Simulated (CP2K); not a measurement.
# MgSiP2 (I-42d) in CP2K: settings compared, part 2 of 3

CP2K 2026.2. Earlier steps stand in the parts before.

## 3. Band structure, LDA

mgsip2_bands.inp

```
&GLOBAL
  PROJECT mgsip2_bands
  RUN_TYPE ENERGY_FORCE
  PRINT_LEVEL LOW
&END GLOBAL
&FORCE_EVAL
  METHOD QS
  STRESS_TENSOR ANALYTICAL
  &DFT
    BASIS_SET_FILE_NAME BASIS_MOLOPT_UZH
    POTENTIAL_FILE_NAME GTH_POTENTIALS
    &MGRID
      CUTOFF 1400
      REL_CUTOFF 60
      NGRIDS 4
    &END MGRID
    &QS
      METHOD GPW
      EPS_DEFAULT 1.0E-9
    &END QS
    &KPOINTS
      SCHEME MONKHORST-PACK 7 7 7
      GAMMA_CENTERED T
      SYMMETRY T
      SYMMETRY_BACKEND SPGLIB
    &END KPOINTS
    &SCF
      SCF_GUESS ATOMIC
      EPS_SCF 1.0E-6
      MAX_SCF 100
      ADDED_MOS 22
      CHOLESKY OFF
      EPS_EIGVAL 1.0E-7
      &DIAGONALIZATION ON
        ALGORITHM STANDARD
      &END DIAGONALIZATION
      &MIXING ON
        METHOD BROYDEN_MIXING
        ALPHA 0.4
        BETA 1.5
        NBUFFER 8
      &END MIXING
      &SMEAR ON
        METHOD FERMI_DIRAC
        ELECTRONIC_TEMPERATURE 300.56
      &END SMEAR
    &END SCF
    &XC
      &XC_FUNCTIONAL
        &LDA_X
        &END LDA_X
        &LDA_C_PW
        &END LDA_C_PW
      &END XC_FUNCTIONAL
    &END XC
    &PRINT
      &KPOINTS ON
      &END KPOINTS
      &MULLIKEN ON
      &END MULLIKEN
      &MO ON
        ENERGIES T
        OCCUPATION_NUMBERS T
        &EACH
          QS_SCF 0
        &END EACH
        ADD_LAST NUMERIC
      &END MO
      &BAND_STRUCTURE
        FILE_NAME bands.bs
        ADDED_MOS 2
        &KPOINT_SET
          UNITS B_VECTOR
          NPOINTS 10
          SPECIAL_POINT GAMMA 0.00000000 0.00000000 0.00000000
          SPECIAL_POINT X 0.00000000 0.00000000 0.50000000
          SPECIAL_POINT Y -0.16058362 0.16058362 0.50000000
          SPECIAL_POINT S -0.33029181 0.33029181 0.33029181
          SPECIAL_POINT GAMMA 0.00000000 0.00000000 0.00000000
          SPECIAL_POINT Z 0.50000000 0.50000000 -0.50000000
          SPECIAL_POINT S1 0.33029181 0.66970819 -0.33029181
          SPECIAL_POINT N 0.00000000 0.50000000 0.00000000
          SPECIAL_POINT P 0.25000000 0.25000000 0.25000000
          SPECIAL_POINT Y1 0.50000000 0.50000000 -0.16058362
          SPECIAL_POINT Z 0.50000000 0.50000000 -0.50000000
        &END KPOINT_SET
        &KPOINT_SET
          UNITS B_VECTOR
          NPOINTS 10
          SPECIAL_POINT X 0.00000000 0.00000000 0.50000000
          SPECIAL_POINT P 0.25000000 0.25000000 0.25000000
        &END KPOINT_SET
      &END BAND_STRUCTURE
    &END PRINT
  &END DFT
  &SUBSYS
    &CELL
      A 6.4685529100 0.0000000000 0.0000000000
      B 1.4087131816 6.3132958051 0.0000000000
      C -3.9386330458 -3.1566479025 4.0453578952
      PERIODIC XYZ
    &END CELL
    &COORD
      SCALED
      P   0.1450000000 0.6250000000 0.0200000000
      P   0.8750000000 0.8550000000 0.4800000000
      P   0.6050000000 0.1250000000 0.9800000000
      P   0.3750000000 0.3950000000 0.5200000000
      Si  0.7500000000 0.2500000000 0.5000000000
      Si  0.0000000000 0.0000000000 0.0000000000
      Mg  0.2500000000 0.7500000000 0.5000000000
      Mg  0.5000000000 0.5000000000 0.0000000000
    &END COORD
    &KIND P
      BASIS_SET TZVP-MOLOPT-PBE-GTH-q5
      POTENTIAL GTH-PADE-q5
    &END KIND
    &KIND Si
      BASIS_SET TZVP-MOLOPT-PBE-GTH-q4
      POTENTIAL GTH-PADE-q4
    &END KIND
    &KIND Mg
      BASIS_SET TZVP-MOLOPT-PBE-GTH-q10
      POTENTIAL GTH-PADE-q10
    &END KIND
    &PRINT
      &ATOMIC_COORDINATES ON
      &END ATOMIC_COORDINATES
      &CELL ON
      &END CELL
    &END PRINT
  &END SUBSYS
  &PRINT
    &FORCES ON
    &END FORCES
    &STRESS_TENSOR ON
    &END STRESS_TENSOR
  &END PRINT
&END FORCE_EVAL
```

Potentials or basis: GTH_POTENTIALS P GTH-PADE-q5, Si GTH-PADE-q4, Mg GTH-PADE-q10; TZVP-MOLOPT-PBE-GTH basis.

Command:

```
$ OMP_NUM_THREADS=1 mpirun -n 3 cp2k.psmp -i mgsip2_bands.inp -o mgsip2_bands.out
```

Wall time 58 s (3 MPI ranks of Arm Neoverse V1, shared host).

It converged, with:

- Free energy: -4373.2768 eV
- Pressure: 0.4 GPa
- Largest force: 4.002 eV/Å
- Band gap on the k mesh: 0.66 eV, indirect (least direct gap 0.82 eV)
- Band gap along the path: 0.66 eV, indirect (least direct gap 0.82 eV)
- Mulliken charges: P -0.58; Si +0.40; Mg +0.76 e

Forces on the atoms (eV/Å):
```
P   -1.770  2.208 -2.830
P   -1.770  2.208  2.830
P    1.770 -2.208  2.830
P    1.770 -2.208 -2.830
Si   0.000  0.000  0.000
Si   0.000  0.000  0.000
Mg   0.000  0.000  0.000
Mg   0.000  0.000  0.000
```

Stress tensor (GPa, compression positive):
```
 2.07  3.04  0.00
 3.04  0.71  0.00
 0.00  0.00 -1.73
```

Levels at the corners of the path, in eV from the valence-band top:
```csv
point,band 20,band 21,band 22,band 23,band 24,band 25,band 26,band 27,band 28,band 29
Γ,-2.85,-2.85,-0.51,-0.51,0.00,0.82,0.85,1.73,3.08,3.39
X,-2.05,-1.52,-1.52,-0.63,-0.63,1.05,1.05,2.55,2.55,3.73
Y,-2.38,-1.63,-1.63,-0.95,-0.95,1.50,1.50,3.10,3.10,3.51
S,-2.54,-2.06,-1.77,-1.09,-0.77,1.43,2.14,2.37,2.98,3.24
Γ,-2.85,-2.85,-0.51,-0.51,0.00,0.82,0.85,1.73,3.08,3.39
Z,-2.30,-2.28,-2.28,-1.48,-1.48,0.72,0.72,1.60,1.60,2.76
S1,-2.54,-2.06,-1.77,-1.09,-0.77,1.43,2.14,2.37,2.98,3.24
N,-2.50,-2.06,-1.56,-1.41,-0.91,2.27,2.46,2.98,3.52,3.87
P,-2.24,-1.33,-1.33,-1.32,-1.32,1.43,1.43,2.56,2.56,4.03
Y1,-2.38,-1.63,-1.63,-0.95,-0.95,1.50,1.50,3.10,3.10,3.51
Z,-2.30,-2.28,-2.28,-1.48,-1.48,0.72,0.72,1.60,1.60,2.76
X,-2.05,-1.52,-1.52,-0.63,-0.63,1.05,1.05,2.55,2.55,3.73
P,-2.24,-1.33,-1.33,-1.32,-1.32,1.43,1.43,2.56,2.56,4.03
```

Caveat: Mulliken charges move with the basis; the basis of atomic orbitals isn't converged, which shifts pressures, moduli and gaps; forces of over 1 eV/Å show positions far from the minimum, so gaps and moduli don't describe the material at rest.

## 4. Band structure, PBEsol

Edit mgsip2_bands.inp of step 3 so:

```diff
@@ -10,3 +10,3 @@
     BASIS_SET_FILE_NAME BASIS_MOLOPT_UZH
-    POTENTIAL_FILE_NAME GTH_POTENTIALS
+    POTENTIAL_FILE_NAME POTENTIAL_UZH
     &MGRID
@@ -18,3 +18,3 @@
       METHOD GPW
-      EPS_DEFAULT 1.0E-9
+      EPS_DEFAULT 1.0E-10
     &END QS
@@ -44,3 +44,3 @@
         METHOD FERMI_DIRAC
-        ELECTRONIC_TEMPERATURE 300.56
+        ELECTRONIC_TEMPERATURE 116.05
       &END SMEAR
@@ -49,6 +49,6 @@
       &XC_FUNCTIONAL
-        &LDA_X
-        &END LDA_X
-        &LDA_C_PW
-        &END LDA_C_PW
+        &GGA_X_PBE_SOL
+        &END GGA_X_PBE_SOL
+        &GGA_C_PBE_SOL
+        &END GGA_C_PBE_SOL
       &END XC_FUNCTIONAL
@@ -68,2 +68,7 @@
       &END MO
+      &LOWDIN ON
+      &END LOWDIN
+      &HIRSHFELD ON
+        SHAPE_FUNCTION DENSITY
+      &END HIRSHFELD
       &BAND_STRUCTURE
@@ -115,3 +120,3 @@
       BASIS_SET TZVP-MOLOPT-PBE-GTH-q5
-      POTENTIAL GTH-PADE-q5
+      POTENTIAL GTH-PBE-q5
     &END KIND
@@ -119,3 +124,3 @@
       BASIS_SET TZVP-MOLOPT-PBE-GTH-q4
-      POTENTIAL GTH-PADE-q4
+      POTENTIAL GTH-PBE-q4
     &END KIND
@@ -123,3 +128,3 @@
       BASIS_SET TZVP-MOLOPT-PBE-GTH-q10
-      POTENTIAL GTH-PADE-q10
+      POTENTIAL GTH-PBE-q10
     &END KIND
```

Potentials or basis: POTENTIAL_UZH P GTH-PBE-q5, Si GTH-PBE-q4, Mg GTH-PBE-q10; TZVP-MOLOPT-PBE-GTH basis.

Command:

```
$ OMP_NUM_THREADS=1 mpirun -n 3 cp2k.psmp -i mgsip2_bands.inp -o mgsip2_bands.out
```

Run time: 74 s. Hardware: 3 MPI ranks of Arm Neoverse V1, shared host.

Results (log left out):

```
Free energy             : -4367.5857 eV
Pressure                : 2.7 GPa
Largest force           : 4.068 eV/Å
Band gap on the k mesh  : 0.69 eV, indirect (least direct gap 0.80 eV)
Band gap along the path : 0.69 eV, indirect (least direct gap 0.80 eV)
Mulliken charges        : P -0.63; Si +0.39; Mg +0.87 e
Hirshfeld charges       : P -0.17; Si +0.14; Mg +0.20 e
```

Forces in eV/Å, atoms in the order of the input:
```
P   -1.799  2.244 -2.876
P   -1.799  2.244  2.876
P    1.799 -2.244  2.876
P    1.799 -2.244 -2.876
Si   0.000  0.000  0.000
Si   0.000  0.000  0.000
Mg   0.000  0.000  0.001
Mg   0.000  0.000  0.001
```

Stress tensor (GPa, compression positive):
```
 4.31  2.81 -0.01
 2.81  3.06  0.00
-0.01  0.00  0.80
```

Levels at the corners of the path, in eV from the valence-band top:
```
point  band 21  band 22  band 23  band 24  band 25  band 26  band 27  band 28
    Γ    -2.86    -0.51    -0.51     0.00     0.80     0.87     1.84     3.11
    X    -1.52    -1.52    -0.63    -0.63     1.11     1.11     2.57     2.57
    Y    -1.63    -1.63    -0.94    -0.94     1.55     1.55     3.12     3.12
    S    -2.06    -1.78    -1.08    -0.77     1.45     2.19     2.39     2.99
    Γ    -2.86    -0.51    -0.51     0.00     0.80     0.87     1.84     3.11
    Z    -2.29    -2.29    -1.48    -1.48     0.74     0.74     1.59     1.59
   S1    -2.06    -1.78    -1.08    -0.77     1.45     2.19     2.39     2.99
    N    -2.06    -1.56    -1.41    -0.91     2.31     2.52     2.99     3.54
    P    -1.33    -1.33    -1.32    -1.32     1.49     1.49     2.58     2.58
   Y1    -1.63    -1.63    -0.94    -0.94     1.55     1.55     3.12     3.12
    Z    -2.29    -2.29    -1.48    -1.48     0.74     0.74     1.59     1.59
    X    -1.52    -1.52    -0.63    -0.63     1.11     1.11     2.57     2.57
    P    -1.33    -1.33    -1.32    -1.32     1.49     1.49     2.58     2.58
```

Caveat: Mulliken charges move with the basis; the potentials were made for another functional, which shifts forces and pressure; the basis of atomic orbitals isn't converged, which shifts pressures, moduli and gaps.

(Continued in part 3 of 3.)
